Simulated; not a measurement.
**MgPd: a run for elastic constants**

Aim: a sound run for elastic constants of MgPd. The structure is shown as the input types it.

Computed with an electronic-structure code (DFT, r2SCAN, PAW with the program's default frozen-core files, scalar-relativistic; elastic constants from stresses of strained cells, unless a step's input says otherwise).

1 further run of the same task is left out (set aside as unsound or not needed). Runs told in other sessions of the task aren't counted.

**1. The system as given**

Symmetry: Pm-3m, No. 221, cubic system. The conventional cell has a = 3.154 Å, b = 3.154 Å, c = 3.154 Å, α = 90.00°, β = 90.00°, γ = 90.00°. Mg (site symmetry m-3m) has 8 Pd at 2.73 Å in its first shell of neighbours. Pd (site symmetry m-3m) has 8 Mg at 2.73 Å in its first shell of neighbours.

Structure file:

```cif
data_structure
_symmetry_space_group_name_H-M 'P 1'
_symmetry_Int_Tables_number 1
_cell_length_a 3.1544
_cell_length_b 3.1544
_cell_length_c 3.1544
_cell_angle_alpha 90.000
_cell_angle_beta 90.000
_cell_angle_gamma 90.000
_cell_volume 31.39
loop_
_atom_site_label
_atom_site_type_symbol
_atom_site_fract_x
_atom_site_fract_y
_atom_site_fract_z
_atom_site_occupancy
Mg1 Mg 0.00000 0.00000 0.00000 1
Pd1 Pd 0.50000 0.50000 0.50000 1
```

**2. The run**

Input file input.yaml:

```yaml
crystal:
  lattice:
    - [3.15436744679, 0.0, 0.0]
    - [0.0, 3.15436744679, 0.0]
    - [0.0, 0.0, 3.15436744679]
  atoms:
    - { symbol: Mg, position: [0.0, 0.0, 0.0] }
    - { symbol: Pd, position: [0.5, 0.5, 0.5] }
kpoints:
  mp_grid: { grid: [14, 14, 14] }
scf:
  occupations: { method: fermi_dirac, width: 0.1 }
  convergence: { dr2_threshold: 1.0e-14 }
  max_iter: 75
hamiltonian:
  xc: r2scan
  pseudopotentials: { kind: paw }
elastic:
  mode: clamped_ion
  stencil: two_point
  amplitude: 0.008
```

Launch:

```console
> dft run input.yaml --threads 1 --pin off --max-ram 2560MiB --backend cpu --events-out ev --progress --plain --runs-dir out
```

What happens when this is run?

The program finished normally. Convergence says nothing about whether the input makes sense.

The suspect setting: scf.convergence.dr2_threshold is 1.0e-14. What could go wrong: threshold needlessly tight. Once met, so tight a threshold does no harm; it costs cycles.

Run again and compare: delete scf.convergence.dr2_threshold (the default then holds).

Of two timed runs behind this (inputs of 2 atoms), the shorter needed 73 s of wall time and the longer 75 s, on one thread of AMD EPYC 7R43 (Zen 3). Of these: r2SCAN elastic-constant run, 73 s. The hosts were shared, so the times are rough. The program was a development build.
